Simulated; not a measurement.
## Calculated ⁹³Nb nuclear quadrupole resonance for SrLi2Nb2O7

Cell: a computed structure from the Materials Project (it need not be an observed phase).

```xyz
24
Lattice="9.1677 -2.8383 0.0000 9.1677 2.8383 0.0000 0.0000 0.0000 5.6656" Properties=species:S:1:pos:R:3 pbc="T T T"
Li   13.5391    0.0000    2.8328
Li    4.7962    0.0000    2.8328
Li    4.7962    0.0000    0.0000
Li   13.5391    0.0000    0.0000
Sr    9.1677    1.3904    4.2492
Sr    9.1677   -1.3904    1.4164
Nb    7.0520    1.4409    1.4164
Nb    7.0520   -1.4409    4.2492
Nb   11.2833   -1.4409    4.2492
Nb   11.2833    1.4409    1.4164
O     7.0350    0.0000    2.8328
O     1.7382    0.0000    0.0000
O    11.3003    0.0000    0.0000
O    13.1690   -1.5955    4.2492
O     9.1677    1.1524    1.4164
O     1.7382    0.0000    2.8328
O     7.0350    0.0000    0.0000
O    13.1690    1.5955    1.4164
O     9.1677   -1.1524    4.2492
O     5.1663   -1.5955    4.2492
O    11.3003    0.0000    2.8328
O     5.1663    1.5955    1.4164
O    16.5971    0.0000    2.8328
O    16.5971    0.0000    0.0000
```

Atom numbers follow the list; atoms alike are taken as one site, whose name carries the number of the first.

The numbers come from a DFT calculation (PBE, plane waves and PAW, scalar-relativistic, 420 eV cutoff, Γ-centred 4×4×4 k-points, Fermi–Dirac smearing 0.02 eV).

⁹³Nb: I = 9/2, Q = -320.0 mb (year-2017 value). Static lattice, zero field.

(1) The simulated lines lie at 2.04, 3.49, 5.32, 7.11 MHz. What are |C_Q|, η and |V_zz| at Nb?

Answers

(1) For I = 9/2 and η = 0 the lines are |C_Q|/24 times 1, 2, 3 and 4; η shifts the lowest up most. Here |C_Q| = 42.7 MHz, η = 0.13 and |V_zz| = 5.52 × 10²¹ V/m². The calculation gives V_zz negative; the lines don't show the sign. The site has 6 O at 1.89–2.14 Å.

At Nb V_zz points along its shortest bond, to O (within 9°).

At this cell the principal stresses reach 5 GPa in size with PBE, which can matter for small gradients. The largest force is 0.7 eV/Å, so the atoms aren't at the calculated equilibrium and relaxing them would move these values. Without spin–orbit coupling (the program notes it for Nb) the gradients can shift by some per cent, and by up to a factor of two, as the program warns.

The run took 1.7 min of wall time (1.7 min of CPU time) and 0.93 GiB at its peak, on 1 thread of Arm Neoverse V1 (aarch64; 8 cores open to the job, memory cap 2.5 GiB, no GPU), a shared host with a load of 0.6 a core.
